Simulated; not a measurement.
## Calculated gradients around a point defect for Al2O3 with Cl replacing O

Defect: Cl replacing O, cell charge +1, 40 atoms; a supercell of Al2O3 (corundum type, R-3c) built from a refined structure from the COD, with the ions relaxed around the defect (PBE).

Space group C2 (No. 5); a = 10.2604, b = 9.5210, c = 6.9987 Å, β = 95.85°.

```
site  Wyckoff  site symmetry       x       y       z
 Al1       4c              1  0.3512  0.9998  0.3955
 Al2       4c              1  0.8567  0.0039  0.4105
 Al3       4c              1  0.6102  0.2591  0.8910
 Al4       4c              1  0.6014  0.7493  0.8960
 Al9       4c              1  0.6741  0.9851  0.1203
Al10       4c              1  0.1433  0.0028  0.1091
Al11       4c              1  0.3980  0.7528  0.5993
Al12       4c              1  0.3971  0.2490  0.6034
  Cl       2a              2  0.5000  0.0803  0.0000
 O18       2a              2  0.5000  0.5987  0.0000
 O19       4c              1  0.2492  0.8481  0.4989
 O21       4c              1  0.6769  0.0763  0.3498
 O22       4c              1  0.1720  0.0788  0.3470
 O23       4c              1  0.4189  0.8243  0.8450
 O24       4c              1  0.4236  0.3255  0.8493
 O29       2b              2  0.5000  0.9059  0.5000
 O30       2b              2  0.5000  0.4020  0.5000
 O31       4c              1  0.7519  0.1526  0.9996
 O33       4c              1  0.3202  0.9205  0.1490
 O34       4c              1  0.8381  0.9293  0.1632
 O35       4c              1  0.5777  0.1738  0.6533
 O36       4c              1  0.5755  0.6757  0.6517
```

One atom of each set is listed; the run and its k-mesh use a cell of 40 atoms with edges of 7.00, 7.00, 7.00 Å.

Computed with an electronic-structure code: DFT, PBE, plane waves and PAW, scalar-relativistic, 420 eV cutoff, Γ-centred 3×3×3 k-points, Fermi–Dirac smearing 0.01 eV, cell charge +1.

C_Q = eQV_zz/h, which is 24.18 MHz for Q = 1 b and V_zz = 10²¹ V/m²; η = (V_xx − V_yy)/V_zz.

Moments used: Q(35Cl) = -81.12 mb; Q(27Al) = 146.6 mb; Q(17O) = -25.58 mb.

The last gradient column comes from a run on the pure host: its own cell of 10 atoms at the same lattice, PBE, 7×7×7 k-points, ions relaxed with PBE. Small differences can come from the two k-meshes. Its pressure is 7 GPa.

Problem. List the sites by distance from the defect with their parameters.

Solution. The run is not spin-polarised.

```
site  atoms alike  distance (Å)  V_zz (10²¹ V/m²)     η  C_Q (MHz)  V_zz (η) in the pure host
  Cl            1          0.00             -6.13  0.70       12.0             O -3.88 (0.51)
 Al9            2          2.10              1.32  0.75       4.69                0.56 (0.00)
 Al3            2          2.22              1.56  0.70       5.52                0.56 (0.00)
 O24            2          2.65             -3.84  0.67       2.37               -3.88 (0.51)
 O31            2          2.67             -3.75  0.50       2.32               -3.88 (0.51)
 O33            2          2.68             -5.05  0.22       3.12               -3.88 (0.51)
 O23            2          2.76             -4.63  0.19       2.87               -3.88 (0.51)
 O35            2          2.78             -3.63  0.54       2.25               -3.88 (0.51)
 O21            2          2.90             -3.98  0.83       2.46               -3.88 (0.51)
Al12            2          3.29              0.57  0.16       2.02                0.56 (0.00)
 Al1            2          3.38              0.70  0.36       2.48                0.56 (0.00)
 Al4            2          3.42              0.72  0.45       2.54                0.56 (0.00)
 Al2            2          4.48             -0.61  0.87      -2.17                0.56 (0.00)
 O19            2          4.69             -3.72  0.56       2.30               -3.88 (0.51)
```

The nearest sites are listed, then the nearest (where missing) and the farthest of each element: 14 of 22 sites, with |V_zz| up to 3.99 on the others.

Against the pure host, among the host's own atoms, the gradient tensor moves most on O23 at 2.76 Å, by 1.79 along its most changed direction (V_zz from -3.88 to -4.63); on O19, the farthest listed (4.69 Å), it moves by 0.25. On Al9 and Al2 the largest value lies along another axis than in the host, so the two V_zz can't be compared directly.

The impurity has 4 Al at 2.10–2.22 Å; also 2 Al at 3.29 Å.

The defect repeats with the cell of 40 atoms, so it feels its images. O19 lies about as near to a second image as to the first, so V_zz and η there (zeros too) aren't those beside a lone defect. The relaxation keeps the site symmetry 2 of the start, so the impurity can move only along its axis; a start off the site could end lower. A uniform background compensates the cell's charge. The cell keeps the host's lattice, and with the defect in it the PBE pressure is 18 GPa (in a charged cell this depends on the convention for the mean potential). Where η is near 1 the sign of V_zz means little.

Run times: of two timed runs behind this (inputs of 10 to 40 atoms), the shorter needed 36 s of wall time and the longer 6.3 min, on one thread of Arm Neoverse N1 or Arm Neoverse V1. Launch command: `dft run input.yaml --threads 1 --pin off --max-ram 3072MiB --backend cpu --events-out ev --progress --plain --runs-dir out`. The machines were shared with other jobs. The program was a development build.
